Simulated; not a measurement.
AlAs:

```
As Al
1.0
     0.00000    2.83040    2.83040
     2.83040    0.00000    2.83040
     2.83040    2.83040    0.00000
As Al
1 1
Direct
  0.75000 0.75000 0.75000
  0.00000 0.00000 0.00000
```

A run of the program on this cell left the log below. Logs are shortened: lines on timing, memory, paths and dates and some standing lists are left out, and cuts for length are marked.

```text
Warning: RAYON_NUM_THREADS=2 ignored (pool sized by the plan → 2); use --threads N
scf.n_extra_bands = 6 over 9 filled bands (N_el = 18.0): the run solves 15 bands
Engine: dft, x86_64-unknown-linux-gnu
Pseudopotentials: kind: paw
Pseudopotential: As, paw, valence charge 15, recommended cutoff 500 eV (meta_gga), As.paw
Pseudopotential: Al, paw, valence charge 3, recommended cutoff 500 eV (meta_gga), Al.paw
Functional definition: r2SCAN
  parameter k0 = 0.174
  parameter k1 = 0.065
  parameter a1 = 4.9479
  exchange = r2scan_x(k0 = k0, k1 = k1, a1 = a1)
  correlation = r2scan_c
Crystal: 2 atoms, lattice volume = 45.350 Å³
Basis set: ecut = 500 eV, 1139 PW (Γ), exchange–correlation on 120×120×120 points (64 copies of the dense FFT grid, shifted against one another)
Bands: 15, of which v1, the nominal top of the filled ones, is band 9 counted from 1 (8 counted from 0)
Symmetry: 24 space group operations
Space group: F-43m (ITA 216), of the structure as read, at distance tolerance 3.6e-5 Å
k-points: 29 of 512 (time reversal used)
Non-local potential: As, projectors of the file, l = 0: 2, l = 1: 2, l = 2: 3, l = 3: 1
Non-local potential: Al, projectors of the file, l = 0: 2, l = 1: 2, l = 2: 1
PAW form: soft (Blöchl's): semilocal exchange-correlation on the pseudo side does not see the compensation charge
PAW frozen core: As, regenerated for the run's functional (the file was generated under x = pbe(κ = 0.804, μ = 0.2195149727645171), c = pbe(β = 0.06672455060314922))
PAW frozen core: Al, regenerated for the run's functional (the file was generated under x = pbe(κ = 0.804, μ = 0.2195149727645171), c = pbe(β = 0.06672455060314922))
PAW one-centre angular grid: As, 590 points (default); XC on 160 Gauss nodes
PAW one-centre angular grid: Al, 302 points (default); XC on 160 Gauss nodes
Initial density: superposition of atomic densities (neutral atoms: chi_scale 0, normalization atom), corrected by the library's trained network
Initial wavefunctions: pseudopotential atomic-orbital guess
Functional: x = r2scan, c = r2scan; τ floored in thin density (d = 2e-4 eV/Å³)
SCF iter   1: F=—  HF=-5406.221185 eV  |F-HF|=—  |Δ(HF+E_count)|=         —  Δρ=3.15e-3  dr2=8.87e-3  dr2_τ=9.10e-3  ethr=1.77e-3  ⟨swp⟩=5.7  Hψ=2581  notcnv=0
preconditioner: auto → none  [insulator: Δε(μ)=1.796 eV  Ē_g=12.201 eV  σ=0.050 eV  W_gap=1.00  n_scr=14 (ndim 8)  ℏωp=15.6 eV  f_vac=0.006  D(μ)=0.00/eV (n_scr^D=0)  ε∞_Penn≈2.6]
SCF iter   2: F=—  HF=-5406.242528 eV  |F-HF|=—  |Δ(HF+E_count)|=   2.13e-2  Δρ=1.52e-3  dr2=9.62e-4  dr2_τ=2.89e-5  ethr=4.93e-5  ⟨swp⟩=2.0  Hψ=1056  notcnv=0  defer=46
SCF iter   3: F=—  HF=-5406.242519 eV  |F-HF|=—  |Δ(HF+E_count)|=   9.07e-6  Δρ=7.35e-4  dr2=1.82e-4  dr2_τ=3.02e-6  ethr=5.34e-6  ⟨swp⟩=2.6  Hψ=685  notcnv=0  defer=46
SCF iter   4: F=—  HF=-5406.242565 eV  |F-HF|=—  |Δ(HF+E_count)|=   4.68e-5  Δρ=1.11e-4  dr2=3.21e-6  dr2_τ=5.47e-8  ethr=1.01e-6  ⟨swp⟩=2.0  Hψ=489  notcnv=0  defer=46
SCF iter   5: F=—  HF=-5406.242567 eV  |F-HF|=—  |Δ(HF+E_count)|=   1.03e-6  Δρ=1.74e-5  dr2=1.13e-7  dr2_τ=7.98e-10  ethr=1.78e-8  ⟨swp⟩=2.8  Hψ=651  notcnv=0  defer=46
SCF iter   6: F=-5406.242567 eV  HF=-5406.242567 eV  |F-HF|=3.66e-9  |Δ(HF+E_count)|=   6.41e-8  Δρ=3.66e-6  dr2=3.04e-9  dr2_τ=1.23e-10  ethr=5.56e-10  ⟨swp⟩=8.2  Hψ=2109  notcnv=0
SCF 1 converged in 6 iterations: F = -5406.242567 eV  dr2 = 3.04e-9
  greatest PAW one-centre occupation: 0.999 electrons in one spin orbital (limit 2), on the As atom at site 0 (counted from 0), in its partial waves of l = 2
NSCF: frozen V_eff on 142 k-points
SCF converged after 6 iterations
Free energy (F): -5406.242567 eV
Harris-Foulkes:  -5406.242567 eV  (|F-HF|=3.66e-9)
Internal energy: -5406.242567 eV  (E = F + TS)
E sigma→0 (E₀):  -5406.242567 eV
Fermi energy:    7.064291 eV
--- Per-component energies (eV) ---
  E_band       = -277.094030
  E_kinetic    = 127.118095
  E_local      = -2115.780673  (includes V_loc(G=0)·N_el)
  E_nonlocal   = -660.184446
  E_hartree    = 1133.071513
  E_xc         = -111.362837
  E_vxc        = -115.866919  (∫ρ·V_xc dr)
  E_paw        = -2321.250638  (= ΣΔE_a)
  E_vpaw       = 215.926355  (= ΣTr[D̂ρ^β])
  E_aug_tail   = -0.000007  (compensation charges beyond the density's cutoff)
  E_vtau       = 5.549366  (kinetic-family band-sum trace: ∫τ·v_τ [+ j·A + Jᵃ·Aᵃ] dr)
  E_ewald      = -1456.336059
  E_core_change = -1.517516  (= ΣΔE_core)
  E_smearing   = -0.000000  (= −TS)
  E_closure    = -0.000000  (closes the sum)
  Σ components = -5406.242567   (vs F -5406.242567, Δ=0.00e0)
--- Forces (eV/Å), atoms counted from 1 ---
  atom   1  As     0.00000000    -0.00000000    -0.00000000
  atom   2  Al    -0.00000000     0.00000000    -0.00000000
  max |Σ_I F_I| component: 1.80e-16 eV/Å
--- Stress (GPa, compression-positive) ---
        0.701196      -0.000000      -0.000000
        0.000000       0.701196       0.000000
       -0.000000       0.000000       0.701196
  P = ⅓ Tr σ = 0.7012 GPa (7.012 kbar)
--- Band table (eV; the first three rows and the last of 29) ---
  k-point 0: bands = ["-28.8011", "-28.8011", "-28.8011", "-28.7878", "-28.7878", "-6.1631", "6.1566", "6.1566", "6.1566", "8.8653", "10.8810", "10.8810", "10.8810", "15.7159", "15.7159"]
  k-point 1: bands = ["-28.8010", "-28.8009", "-28.8009", "-28.7878", "-28.7878", "-6.0029", "4.7703", "5.9926", "5.9926", "9.5297", "11.1751", "11.1751", "11.3494", "15.1198", "15.1198"]
  k-point 2: bands = ["-28.8009", "-28.8005", "-28.8005", "-28.7877", "-28.7877", "-5.5587", "2.7463", "5.6655", "5.6655", "9.3037", "11.5282", "11.5282", "13.2342", "15.0380", "15.0380"]
  k-point 28: bands = ["-28.8007", "-28.8001", "-28.7988", "-28.7880", "-28.7872", "-4.0687", "0.9908", "2.8922", "3.2803", "10.8839", "12.3420", "12.4708", "12.7277", "17.6197", "19.2795"]
```

Problem. What input gives this log?

Solution. Band structure with r2SCAN, no spin polarisation. The files as run (others can give the same):

input.yaml
```yaml
crystal:
  lattice:
    - [0.0, 2.8304, 2.8304]
    - [2.8304, 0.0, 2.8304]
    - [2.8304, 2.8304, 0.0]
  atoms:
    - { symbol: As, position: [0.75, 0.75, 0.75] }
    - { symbol: Al, position: [0.0, 0.0, 0.0] }
hamiltonian:
  xc: r2scan
  pseudopotentials: { kind: paw }
kpoints:
  mp_grid: { grid: [8, 8, 8] }
  band_path:
    path:
      - [[0.0, 0.0, 0.0], [0.5, 0.0, 0.5], [0.5, 0.25, 0.75], [0.375, 0.375, 0.75], [0.0, 0.0, 0.0], [0.5, 0.5, 0.5], [0.625, 0.25, 0.625], [0.5, 0.25, 0.75], [0.5, 0.5, 0.5], [0.375, 0.375, 0.75]]
      - [[0.625, 0.25, 0.625], [0.5, 0.0, 0.5]]
    npoints: 14
scf:
  occupations: { method: fermi_dirac, width: 0.05 }
  n_extra_bands: 6
output:
  forces: true
  stress: true
  eigenvalues: true
  fatbands: true
```

Potentials or basis: built-in PAW.
Run with:
```sh
$ dft run input.yaml --threads 2 --pin off --max-ram 5632MiB --backend cpu --events-out ev --progress --plain --runs-dir out
```

Caveat: the PAW data sets come from PBE, with cores solved anew for the run's functional, which leaves a small shift of forces and pressure.

Run time: the r2SCAN band structure behind this (2 atoms in its input) took 7.1 s of wall time on 2 threads of AMD EPYC 7R43 (Zen 3), with a peak memory of 0.48 GiB. The host was shared, and the program was a development build.
